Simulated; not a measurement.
## Computed properties of CuAgS

```
CELL_PARAMETERS angstrom
2.02950 -3.30850 0.00000
2.02950 3.30850 0.00000
0.00000 0.00000 7.96700
ATOMIC_POSITIONS crystal
Cu 0.56720 0.43280 0.24860
Cu 0.43280 0.56720 0.74860
Ag 0.00500 0.99500 0.50000
Ag 0.99500 0.00500 0.00000
S 0.21410 0.78590 0.24840
S 0.78590 0.21410 0.74840
```

Atom numbers follow the list: Cu1, Cu2, Ag3, Ag4, S5, S6.

Structure: COD 9011275, as refined from experiment and not relaxed.

All numbers are computed: DFT, PBE, all-electron LAPW, scalar-relativistic; DFT, PBE, PAW with the program's default frozen-core files, scalar-relativistic; DFT, PBE, all-electron PAW with datasets made for the crystal, scalar-relativistic.

For LAPW: a Γ-centred 10×10×5 k mesh, Fermi–Dirac smearing of 0.08 eV, basis error target 1 meV/atom, no spin polarisation. PAW takes a cutoff of 420 eV at this cell. The crystal-made all-electron datasets (AE datasets) take a cutoff of 300 eV at this cell. The runs share mesh, smearing and spin set-up. Values come from LAPW unless marked.

No spin–orbit coupling: at heavy atoms the gradients can be off by tens of per cent for that reason.

- Löwdin charges (with 0.51 e of the cell spilling out of the atomic basis, so their sizes and signs hang on that basis): Cu1 0.53, Ag3 0.44, S5 -0.71 e
- Field gradients Vzz (crystal-made datasets): Cu1 8.50 (η = 0.18), Ag3 -12.70 (η = 0.13), S5 -2.90 (η = 0.60) in 10²¹ V/m²
- Stress xx, yy, zz (compression positive): 1.51, 2.44, 3.03 GPa
- Pressure at this cell: 2.33 GPa
- Largest force: 0.0033 Ry/bohr on S5
- Bader charges (from the PAW run): Cu1 +0.40, Ag3 +0.30, S5 -0.71 e
- Volume per atom: 17.83 Å³

Give the computed value. Smallest direct gap on the path.

0.79 eV.

Predict this quantity. Band gap.

0.68 eV.

Timing: 3 timed runs behind this (inputs of 6 atoms) needed 51 s to 3.7 min of wall time each, on 2 threads (processor not recorded). The program was a development build.
